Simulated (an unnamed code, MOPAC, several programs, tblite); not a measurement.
Energy against volume for a 4-atom cell of NaLuO2 (R-3m) from a materials database, at fixed shape and fractional coordinates, computed by several methods (PBE and r2SCAN, where shown, with plane waves in the unnamed code); the cell shown is that of r2SCAN. With free coordinates or axes held, a curve is too stiff, and on another method's shape its minimum isn't the method's own volume. Space group R-3m (No. 166), trigonal; a = 3.317 Å, c = 16.439 Å in the conventional setting, 13.05 Å³ an atom. Around Na lie 6 O at 2.48 Å; around Lu lie 6 O at 2.24 Å; around O lie 3 Lu at 2.24 Å and 3 Na at 2.48 Å. No spin polarisation and no zero-point or thermal motion. Energies count from each curve's lowest point; fits are third-order Birch-Murnaghan.

```
CELL_PARAMETERS angstrom
1.65855 0.95757 5.47979
-1.65855 0.95757 5.47979
0.00000 -1.91513 5.47979
ATOMIC_POSITIONS crystal
Na 0.00000 0.00000 0.00000
Lu 0.50000 0.50000 0.50000
O 0.23705 0.23705 0.23705
O 0.76295 0.76295 0.76295
```

GFN1-xTB (tblite), on the shape of the cell shown, as a cluster of 108 atoms at the zone centre:
```
V (Å³/atom)  E (meV/atom)
     11.488        172.14
     12.271        119.27
     13.054         74.21
     13.838         34.57
     14.621          0.00
```
The lowest point is an end point, so the minimum isn't bracketed.

Q: PBE, on the shape of its own relaxed cell, gives
```tsv
V (Å³/atom)	E (meV/atom)
12.701	20.33
13.107	4.84
13.512	0.00
13.918	4.29
14.323	16.37
```
What equilibrium volume and bulk modulus follow?

A: V₀ = 13.51 Å³ an atom and B₀ = 120 GPa.

GFN2-xTB (tblite), on the shape of the cell shown, as a cluster of 108 atoms at the zone centre:

| V (Å³/atom) | E (meV/atom) |
| --- | --- |
| 11.488 | 0.00 |
| 12.271 | 50.78 |
| 13.054 | 104.01 |
| 13.838 | 155.13 |
| 14.621 | 202.59 |

This method gives a far smaller gap than DFT, or none.
The lowest point is an end point, so the minimum isn't bracketed.

PM7 (MOPAC), on the shape of the cell shown, as a cluster of 108 atoms at the zone centre:

| V (Å³/atom) | E (meV/atom) |
| --- | --- |
| 11.488 | 1856.99 |
| 12.271 | 1160.46 |
| 13.054 | 644.48 |
| 13.838 | 265.07 |
| 14.621 | 0.00 |

The lowest point is an end point, so the minimum isn't bracketed.

r2SCAN, on the shape of its own relaxed cell:
```csv
V (Å³/atom),E (meV/atom)
12.271,21.93
12.663,5.19
13.054,0.00
13.446,4.66
13.838,17.74
```
V₀ = 13.05 Å³ an atom and B₀ = 134 GPa.

The runs are scalar-relativistic, without spin-orbit coupling.

Wall time of the runs, where recorded: PBE single point in the unnamed code (5 runs, 4 atoms), 3 to 3.7 s each on 2 threads; r2SCAN single point in the unnamed code (4 runs, 4 atoms), 7.2 to 8.4 s each on 2 threads. They ran on Arm Neoverse V1. The times give a sense of scale. The hosts were shared, so the times are rough. The unnamed code was a development build.
